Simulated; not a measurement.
# HgTe (P3_121): settings compared, part 2 of 2

Earlier steps stand in the parts before.

## Step 4: Band structure, PBEsol

Input file input.yaml:

```yaml
crystal:
  lattice:
    - [4.6554375016, 0.0, 0.0]
    - [-2.3277187508, 4.0317271421, 0.0]
    - [0.0, 0.0, 10.42318864]
  atoms:
    - { symbol: Hg, position: [0.68385847, 0.0, 0.3333333333] }
    - { symbol: Hg, position: [0.0, 0.68385847, 0.6666666667] }
    - { symbol: Hg, position: [0.31614153, 0.31614153, 0.0] }
    - { symbol: Te, position: [0.51442905, 0.0, 0.8333333333] }
    - { symbol: Te, position: [0.0, 0.51442905, 0.1666666667] }
    - { symbol: Te, position: [0.48557095, 0.48557095, 0.5] }
hamiltonian:
  xc: pbesol
  pseudopotentials: { kind: paw }
kpoints:
  mp_grid: { grid: [7, 7, 3] }
  band_path:
    path:
      - [[0.0, 0.0, 0.0], [0.5, 0.0, 0.0], [0.3333333333, 0.3333333333, 0.0], [0.0, 0.0, 0.0], [0.0, 0.0, 0.5], [0.5, 0.0, 0.5], [0.3333333333, 0.3333333333, 0.5], [0.0, 0.0, 0.5]]
      - [[0.5, 0.0, 0.5], [0.5, 0.0, 0.0]]
      - [[0.3333333333, 0.3333333333, 0.0], [0.3333333333, 0.3333333333, 0.5]]
    npoints: 14
scf:
  occupations: { method: fermi_dirac, width: 0.05 }
  n_extra_bands: 15
output:
  forces: true
  stress: true
  eigenvalues: true
  fatbands: false
```

Launch:

```bash
> dft run input.yaml --threads 2 --pin off --max-ram 5632MiB --backend cpu --events-out ev --progress --plain --runs-dir out
```

Wall time 59 s (2 threads of Intel Xeon at 2.70GHz, shared host); peak memory 1.1 GiB.

It converged, with:

| Property | Result |
| --- | --- |
| Free energy | -61709.1000 eV |
| Pressure | -1.7 GPa |
| Largest force | 0.032 eV/Å |
| Band gap on the k mesh | 0.63 eV, indirect (least direct gap 0.78 eV) |
| Band gap along the path | 0.61 eV, indirect (least direct gap 0.76 eV) |

Forces on the atoms (eV/Å):
```
Hg  -0.032  0.000  0.000
Hg   0.016 -0.028  0.000
Hg   0.016  0.028  0.000
Te  -0.013  0.000  0.000
Te   0.006 -0.011  0.000
Te   0.006  0.011  0.000
```

Stress tensor (GPa, compression positive):
```
-1.59  0.00  0.00
 0.00 -1.59  0.00
 0.00  0.00 -1.94
```

Levels at the corners of the path, in eV from the valence-band top:
```
point  band 50  band 51  band 52  band 53  band 54  band 55  band 56  band 57  band 58  band 59
    Γ    -1.23    -1.23    -0.20    -0.18    -0.18     0.61     2.13     2.13     3.05     3.05
    M    -2.36    -2.02    -1.33    -1.05    -0.88     0.70     1.53     1.75     2.55     4.30
    K    -2.69    -2.69    -1.37    -0.99    -0.99     0.83     1.55     1.55     4.75     4.75
    Γ    -1.23    -1.23    -0.20    -0.18    -0.18     0.61     2.13     2.13     3.05     3.05
    A    -1.27    -1.27    -0.27    -0.27     0.00     1.43     1.43     2.05     2.64     4.02
    L    -2.34    -2.02    -1.92    -1.06    -0.79     0.98     1.57     2.31     2.62     3.68
    H    -2.67    -2.28    -2.28    -2.02    -0.92     1.73     2.16     2.16     3.78     3.91
    A    -1.27    -1.27    -0.27    -0.27     0.00     1.43     1.43     2.05     2.64     4.02
    L    -2.34    -2.02    -1.92    -1.06    -0.79     0.98     1.57     2.31     2.62     3.68
    M    -2.36    -2.02    -1.33    -1.05    -0.88     0.70     1.53     1.75     2.55     4.30
    K    -2.69    -2.69    -1.37    -0.99    -0.99     0.83     1.55     1.55     4.75     4.75
    H    -2.67    -2.28    -2.28    -2.02    -0.92     1.73     2.16     2.16     3.78     3.91
```

Caveat: spin-orbit coupling is left out, which moves the levels of the heavy elements; the PAW data sets come from PBE, with cores solved anew for the run's functional, which leaves a small shift of forces and pressure. PBEsol gaps usually lie below the measured ones, often by a third to a half.

## Step 5: Band structure, r2SCAN

input.yaml: that of step 4 with these lines changed.

```diff
@@ -13,3 +13,3 @@
 hamiltonian:
-  xc: pbesol
+  xc: r2scan
   pseudopotentials: { kind: paw }
@@ -30,2 +30,2 @@
   eigenvalues: true
-  fatbands: false
+  fatbands: true
```

Potentials or basis: built-in PAW.

Launch:

```bash
> dft run input.yaml --threads 2 --pin off --max-ram 5632MiB --backend cpu --events-out ev --progress --plain --runs-dir out
```

Output:

```text
Warning: RAYON_NUM_THREADS=2 ignored (pool sized by the plan → 2); use --threads N
scf.n_extra_bands = 15 over 54 filled bands (N_el = 108.0): the run solves 69 bands
Engine: dft, x86_64-unknown-linux-gnu
Pseudopotentials: kind: paw
Pseudopotential: Hg, paw, valence charge 20, recommended cutoff 500 eV (meta_gga), Hg.paw
Pseudopotential: Te, paw, valence charge 16, recommended cutoff 500 eV (meta_gga), Te.paw
Functional definition: r2SCAN
  parameter k0 = 0.174
  parameter k1 = 0.065
  parameter a1 = 4.9479
  exchange = r2scan_x(k0 = k0, k1 = k1, a1 = a1)
  correlation = r2scan_c
Crystal: 6 atoms, lattice volume = 195.638 Å³
Basis set: ecut = 500 eV, 4977 PW (Γ), exchange–correlation on 144×144×320 points (64 copies of the dense FFT grid, shifted against one another)
Bands: 69, of which v1, the nominal top of the filled ones, is band 54 counted from 1 (53 counted from 0)
Symmetry: 6 space group operations
Space group: P3121 (ITA 152), of the structure as read, at distance tolerance 5.8e-5 Å
k-points: 20 of 147 (time reversal used)
Non-local potential: Hg, projectors of the file, l = 0: 3, l = 1: 2, l = 2: 2, l = 3: 1
Non-local potential: Te, projectors of the file, l = 0: 2, l = 1: 2, l = 2: 2, l = 3: 2
PAW form: soft (Blöchl's): semilocal exchange-correlation on the pseudo side does not see the compensation charge
PAW frozen core: Hg, regenerated for the run's functional (the file was generated under x = pbe(κ = 0.804, μ = 0.2195149727645171), c = pbe(β = 0.06672455060314922))
PAW frozen core: Te, regenerated for the run's functional (the file was generated under x = pbe(κ = 0.804, μ = 0.2195149727645171), c = pbe(β = 0.06672455060314922))
PAW one-centre angular grid: Hg, 590 points (default); XC on 160 Gauss nodes
PAW one-centre angular grid: Te, 590 points (default); XC on 160 Gauss nodes
Initial density: superposition of atomic densities (neutral atoms: chi_scale 0, normalization atom), corrected by the library's trained network
Initial wavefunctions: pseudopotential atomic-orbital guess
Functional: x = r2scan, c = r2scan; τ floored in thin density (d = 2e-4 eV/Å³)
SCF iter   1: F=—  HF=-62468.921096 eV  |F-HF|=—  |Δ(HF+E_count)|=         —  Δρ=6.36e-3  dr2=5.30e-2  dr2_τ=4.55e-2  ethr=1.77e-3  ⟨swp⟩=7.1  Hψ=5951  notcnv=0  defer=92
preconditioner: auto → Resta (q_TF=auto, 2.471 Å⁻¹)  ε∞=3.8  [insulator: Δε(μ)=0.878 eV  Ē_g=11.763 eV  σ=0.050 eV  W_gap=1.00  n_scr=50 (ndim 8)  ℏωp=19.5 eV  f_vac=0.071  D(μ)=0.00/eV (n_scr^D=0)  ε∞_Penn≈3.8]
SCF iter   2: F=—  HF=-62468.927828 eV  |F-HF|=—  |Δ(HF+E_count)|=   6.73e-3  Δρ=3.00e-3  dr2=8.39e-3  dr2_τ=2.14e-3  ethr=4.91e-5  ⟨swp⟩=2.0  Hψ=2312  notcnv=0  defer=128
SCF iter   3: F=—  HF=-62468.930257 eV  |F-HF|=—  |Δ(HF+E_count)|=   2.43e-3  Δρ=9.48e-4  dr2=1.22e-3  dr2_τ=4.19e-5  ethr=7.77e-6  ⟨swp⟩=2.7  Hψ=1806  notcnv=0  defer=128
SCF iter   4: F=—  HF=-62468.930721 eV  |F-HF|=—  |Δ(HF+E_count)|=   4.64e-4  Δρ=1.39e-4  dr2=2.29e-5  dr2_τ=5.57e-6  ethr=1.13e-6  ⟨swp⟩=2.0  Hψ=1792  notcnv=0  defer=128
SCF iter   5: F=—  HF=-62468.930682 eV  |F-HF|=—  |Δ(HF+E_count)|=   3.89e-5  Δρ=5.21e-5  dr2=3.78e-6  dr2_τ=2.70e-7  ethr=2.12e-8  ⟨swp⟩=2.0  Hψ=2093  notcnv=0  defer=128
SCF iter   6: F=—  HF=-62468.930686 eV  |F-HF|=—  |Δ(HF+E_count)|=   4.60e-6  Δρ=1.02e-5  dr2=1.69e-7  dr2_τ=1.57e-8  ethr=3.50e-9  ⟨swp⟩=3.0  Hψ=2812  notcnv=0  defer=128
SCF iter   7: F=-62468.930687 eV  HF=-62468.930687 eV  |F-HF|=9.19e-9  |Δ(HF+E_count)|=   2.81e-7  Δρ=2.26e-6  dr2=1.01e-8  dr2_τ=6.03e-10  ethr=9.26e-11  ⟨swp⟩=12.3  Hψ=6892  notcnv=0
SCF 1 converged in 7 iterations: F = -62468.930687 eV  dr2 = 1.01e-8
NSCF: frozen V_eff on 129 k-points
SCF converged after 7 iterations
Free energy (F): -62468.930687 eV
Harris-Foulkes:  -62468.930687 eV  (|F-HF|=9.19e-9)
Internal energy: -62468.930683 eV  (E = F + TS)
E sigma→0 (E₀):  -62468.930685 eV
Entropy (-TS):   -0.000003 eV (-0.001 meV/atom)
Fermi energy:    9.283279 eV
--- Per-component energies (eV) ---
  E_band       = -2360.765522
  E_kinetic    = 2349.586732
  E_local      = -13443.806948  (includes V_loc(G=0)·N_el)
  E_nonlocal   = -708.400258
  E_hartree    = 6559.859545
  E_xc         = -968.042962
  E_vxc        = -1201.712814  (∫ρ·V_xc dr)
  E_paw        = -43974.332501  (= ΣΔE_a)
  E_vpaw       = -2556.904389  (= ΣTr[D̂ρ^β])
  E_aug_tail   = 0.001066  (compensation charges beyond the density's cutoff)
  E_vtau       = 80.743814  (kinetic-family band-sum trace: ∫τ·v_τ [+ j·A + Jᵃ·Aᵃ] dr)
  E_ewald      = -12284.203141
  E_core_change = 0.407783  (= ΣΔE_core)
  E_smearing   = -0.000003  (= −TS)
  E_closure    = -0.000000  (closes the sum)
  Σ components = -62468.930687   (vs F -62468.930687, Δ=0.00e0)
--- Forces (eV/Å), atoms counted from 1 ---
  atom   1  Hg     0.01271319    -0.00000000     0.00000000
  atom   2  Hg    -0.00635659     0.01100994    -0.00000000
  atom   3  Hg    -0.00635659    -0.01100994     0.00000000
  atom   4  Te    -0.03234180     0.00000000     0.00000000
  atom   5  Te     0.01617090    -0.02800882     0.00000000
  atom   6  Te     0.01617090     0.02800882    -0.00000000
  max |Σ_I F_I| component: 5.20e-17 eV/Å
--- Stress (GPa, compression-positive) ---
       -0.100095       0.000000      -0.000000
        0.000000      -0.100095       0.000000
       -0.000000       0.000000      -0.263631
  P = ⅓ Tr σ = -0.1546 GPa (-1.546 kbar)
--- Band table (eV; the first three rows and the last of 20) ---
  k-point 0: bands = ["-108.2760", "-108.2760", "-108.2760", "-56.2019", "-56.2019", "-56.2017", "-56.0719", "-56.0719", "-56.0719", "-56.0629", "-56.0629", "-56.0628", "-28.5664", "-28.5664", "-28.5652", "-28.5589", "-28.5588", "-28.5588", "-28.4640", "-28.4640", "-28.4640", "-28.4176", "-28.4175", "-28.4175", "-28.4046", "-28.4046", "-28.4044", "-3.3894", "-2.4991", "-2.4991", "1.3100", "1.3100", "1.5892", "1.6075", "1.6075", "1.7397", "1.8297", "1.8327", "1.8327", "2.0015", "2.0015", "2.0358", "2.0592", "2.0592", "2.0829", "4.2939", "4.2939", "7.1397", "7.1437", "7.5866", "7.5866", "8.6301", "8.6579", "8.6579", "9.7072", "11.3723", "11.3723", "12.3035", "12.3035", "13.1561", "13.8053", "13.8053", "14.6082", "15.8195", "16.1754", "16.1754", "16.8531", "16.8531", "17.2143"]
  k-point 1: bands = ["-108.2760", "-108.2760", "-108.2760", "-56.2019", "-56.2018", "-56.2018", "-56.0719", "-56.0719", "-56.0719", "-56.0630", "-56.0629", "-56.0629", "-28.5668", "-28.5659", "-28.5654", "-28.5589", "-28.5588", "-28.5588", "-28.4640", "-28.4640", "-28.4640", "-28.4176", "-28.4176", "-28.4174", "-28.4047", "-28.4045", "-28.4044", "-3.2754", "-2.9533", "-2.1110", "1.0141", "1.4788", "1.5458", "1.6295", "1.6960", "1.7604", "1.7730", "1.8283", "1.8509", "1.9956", "2.0182", "2.0217", "2.0423", "2.0808", "2.0882", "3.8566", "5.1660", "6.2634", "7.4793", "7.5419", "7.5892", "8.5572", "8.5929", "8.8106", "10.1930", "10.9505", "11.4091", "11.8332", "13.2388", "13.2750", "13.5145", "14.2254", "14.4174", "15.5360", "15.6761", "15.7319", "16.1847", "16.5608", "17.1272"]
  k-point 2: bands = ["-108.2760", "-108.2760", "-108.2760", "-56.2019", "-56.2019", "-56.2017", "-56.0719", "-56.0719", "-56.0719", "-56.0629", "-56.0629", "-56.0629", "-28.5665", "-28.5664", "-28.5651", "-28.5589", "-28.5588", "-28.5587", "-28.4640", "-28.4640", "-28.4639", "-28.4176", "-28.4175", "-28.4174", "-28.4047", "-28.4046", "-28.4043", "-3.2910", "-2.4856", "-2.4579", "1.2878", "1.2992", "1.5996", "1.6382", "1.6946", "1.7528", "1.8321", "1.8420", "1.8540", "1.9861", "2.0057", "2.0368", "2.0684", "2.0879", "2.0900", "4.2872", "4.3934", "6.0759", "6.8305", "7.4745", "7.6894", "8.0249", "8.3625", "8.6805", "10.1623", "11.2270", "11.4747", "12.2316", "12.6803", "13.5130", "13.8430", "13.9891", "14.6460", "15.6465", "15.9664", "16.1824", "16.5883", "16.9028", "17.4180"]
  k-point 19: bands = ["-108.2760", "-108.2760", "-108.2760", "-56.2019", "-56.2018", "-56.2018", "-56.0719", "-56.0719", "-56.0719", "-56.0629", "-56.0629", "-56.0629", "-28.5672", "-28.5657", "-28.5649", "-28.5589", "-28.5587", "-28.5584", "-28.4638", "-28.4637", "-28.4637", "-28.4175", "-28.4173", "-28.4173", "-28.4049", "-28.4046", "-28.4039", "-2.6394", "-2.5208", "-2.2726", "1.0894", "1.6235", "1.7108", "1.7213", "1.7528", "1.8172", "1.8493", "1.9050", "1.9698", "2.0411", "2.0499", "2.0886", "2.1070", "2.1663", "2.3637", "3.9806", "4.1307", "4.4817", "5.7695", "6.2009", "6.6000", "6.8499", "7.2136", "8.1064", "10.4739", "10.8927", "11.3505", "12.9916", "13.2766", "13.8923", "14.4599", "14.9203", "15.2666", "15.8992", "16.4925", "17.4626", "17.5718", "17.9102", "18.4655"]
```

Wall time 2.8 min (2 threads of Intel Xeon at 2.70GHz, shared host); peak memory 1.5 GiB.

Results:

```
Free energy             : -62468.9307 eV
Pressure                : -0.2 GPa
Largest force           : 0.032 eV/Å
Band gap on the k mesh  : 0.90 eV, indirect (least direct gap 1.05 eV)
Band gap along the path : 0.87 eV, indirect (least direct gap 1.04 eV)
```

Forces in eV/Å, atoms in the order of the input:
```
Hg   0.013  0.000  0.000
Hg  -0.006  0.011  0.000
Hg  -0.006 -0.011  0.000
Te  -0.032  0.000  0.000
Te   0.016 -0.028  0.000
Te   0.016  0.028  0.000
```

Levels at the corners of the path, in eV from the valence-band top:
| point | band 51 | band 52 | band 53 | band 54 | band 55 | band 56 | band 57 | band 58 |
| --- | --- | --- | --- | --- | --- | --- | --- | --- |
| Γ | -1.25 | -0.21 | -0.18 | -0.18 | 0.87 | 2.54 | 2.54 | 3.47 |
| M | -2.03 | -1.34 | -1.05 | -0.88 | 1.00 | 1.89 | 2.05 | 2.93 |
| K | -2.69 | -1.39 | -0.98 | -0.98 | 1.17 | 1.86 | 1.86 | 5.23 |
| Γ | -1.25 | -0.21 | -0.18 | -0.18 | 0.87 | 2.54 | 2.54 | 3.47 |
| A | -1.29 | -0.27 | -0.27 | 0.00 | 1.76 | 1.76 | 2.55 | 2.96 |
| L | -2.04 | -1.92 | -1.05 | -0.77 | 1.28 | 1.82 | 2.75 | 2.94 |
| H | -2.26 | -2.26 | -2.03 | -0.87 | 1.98 | 2.45 | 2.45 | 4.30 |
| A | -1.29 | -0.27 | -0.27 | 0.00 | 1.76 | 1.76 | 2.55 | 2.96 |
| L | -2.04 | -1.92 | -1.05 | -0.77 | 1.28 | 1.82 | 2.75 | 2.94 |
| M | -2.03 | -1.34 | -1.05 | -0.88 | 1.00 | 1.89 | 2.05 | 2.93 |
| K | -2.69 | -1.39 | -0.98 | -0.98 | 1.17 | 1.86 | 1.86 | 5.23 |
| H | -2.26 | -2.26 | -2.03 | -0.87 | 1.98 | 2.45 | 2.45 | 4.30 |

Caveat: spin-orbit coupling is left out, which moves the levels of the heavy elements; the PAW data sets come from PBE, with cores solved anew for the run's functional, which leaves a small shift of forces and pressure. r2SCAN opens gaps a little over a GGA but as a rule still falls short of measured ones.

## Step 6: Summary

```tsv
level	cutoff (eV)	gap on the mesh (eV)	pressure (GPa)	largest force (eV/Å)
LDA	420	0.60	-3.2	0.12
PBE	420	0.67	1.0	0.15
PBEsol	420	0.63	-1.7	0.03
r2SCAN	500	0.90	-0.2	0.03
```

Alike in all rows: task band structure; potentials or basis built-in PAW; no spin polarisation; cell as given; k mesh 7 × 7 × 3; smearing fermi-dirac 0.05 eV.

On the cell as given the gap runs from 0.57 eV (LDA) to 0.87 eV (r2SCAN). The pressure there spans -3.2 GPa (LDA) to 1.0 GPa (PBE); a positive pressure means that this level wants a larger cell, a negative one a smaller.

Caveats: spin-orbit coupling is left out, which moves the levels of the heavy elements; the PAW data sets come from PBE, with cores solved anew for the run's functional, which leaves a small shift of forces and pressure (some runs).

Absolute energies hang on the potentials; compare differences alone.
